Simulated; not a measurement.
Space group P4/mmm (No. 123). a = 2.703 Å, b = 2.703 Å, c = 5.139 Å, α = 90.00°, β = 90.00°, γ = 90.00°
```csv
atom,site,symmetry,x,y,z
Fe,1a,4/mmm,0.0000,0.0000,0.0000
Si,2h,4mm,0.5000,0.5000,0.2724
```

Equation of state of this FeSi2 structure (not necessarily the ground state), with shape and atoms relaxed at each volume where symmetry leaves them free. It has no gap at any of these volumes. These are results of DFT PBE, scalar-relativistic, plane waves, PAW, not measurements.

Settings: cutoff 420 eV, Γ-centred mesh 18×18×10 on the computed 3-atom cell, Gaussian smearing of 0.10 eV; collinear spin from starting moments 0.2 0.0 0.0 μB.

```tsv
V (Å³/atom)	E − E(largest V) (meV/atom)	P (GPa)
11.015	69.73	30.73
11.390	9.36	21.07
11.766	-30.12	12.86
12.141	-51.84	5.90
12.516	-58.49	-0.02
12.892	-52.38	-5.00
13.267	-35.62	-9.10
13.768	0.00	-13.45
```

Problem. Fit a third-order Birch–Murnaghan equation, E = E0 + (9V0B0/16)·[(x − 1)³B0' + (x − 1)²(6 − 4x)] with x = (V0/V)^(2/3), to E(V).

Solution. V0 = 12.52 Å³/atom, B0 = 179 GPa, B0' = 4.7.

It was relaxed from a cell as deposited in COD.

Time and hardware: one of the runs behind this, the PBE cell relaxation (3 atoms in its input), took 2.5 min on one thread of Intel Xeon Platinum 8259CL (Skylake/Cascade Lake), with a peak memory of 0.69 GiB. The host was shared with other jobs. The program was a development build.
